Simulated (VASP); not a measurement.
The system is AlH3.

```
Al H
1.0
     2.17054    1.25316    3.92406
    -2.17054    1.25316    3.92406
     0.00000   -2.50633    3.92406
Al H
2 6
Direct
  0.50000 0.50000 0.50000
  0.00000 0.00000 0.00000
  0.40309 0.75000 0.09691
  0.75000 0.09691 0.40309
  0.90309 0.59691 0.25000
  0.25000 0.90309 0.59691
  0.59691 0.25000 0.90309
  0.09691 0.40309 0.75000
```

The cell comes from a database or a generator and needn't be the stable form of this composition.

Base run:

* Program: VASP 6.6.1
* Functional: PBEsol
* Potentials or basis: VASP PAW PBE potentials, release 64 (Al, H_h)
* Cutoff: 900 eV
* k mesh: 9 × 9 × 9
* Occupations: gaussian, width 0.02 eV
* Spin: no spin polarisation

Its results: band gap on the k mesh 2.39 eV, indirect (least direct gap 2.52 eV); pressure -0.1 GPa.

After a change of settings the same cell gave: band gap on the k mesh 3.23 eV, indirect (least direct gap 3.36 eV); pressure -1.3 GPa. Which change was it?
A. functional from PBEsol to r2SCAN; potentials or basis from VASP PAW PBE potentials, release 64 (Al, H_h) to VASP PAW PBE potentials, release 64 (Al, H); cutoff from 900 eV to 520 eV
B. potentials or basis from VASP PAW PBE potentials, release 64 (Al, H_h) to VASP PAW PBE potentials, release 64 (Al, H); cutoff from 900 eV to 520 eV; occupations from gaussian, width 0.02 eV to gaussian, width 0.5 eV
C. potentials or basis from VASP PAW PBE potentials, release 64 (Al, H_h) to VASP PAW PBE potentials, release 64 (Al, H); cutoff from 900 eV to 700 eV
D. potentials or basis from VASP PAW PBE potentials, release 64 (Al, H_h) to VASP PAW PBE potentials, release 64 (Al, H); cutoff from 900 eV to 520 eV; k mesh from 9 × 9 × 9 to 12 × 12 × 12

A.

Caveats: the PAW data sets were made with another functional, which shifts forces and pressure a little; an odd mesh through Γ misses points on the zone boundary, where band edges often lie.

Wall time of the runs with 8 atoms in the input: PBEsol single point (4 runs), 29 to 75 s each; r2SCAN single point, 2.9 min. They ran on one MPI rank of Intel Xeon 6975P-C (Granite Rapids). Launch command: `mpirun -np 1 vasp_std > vasp.out`. This isn't a like-for-like benchmark. The hosts were shared, so the times are rough.
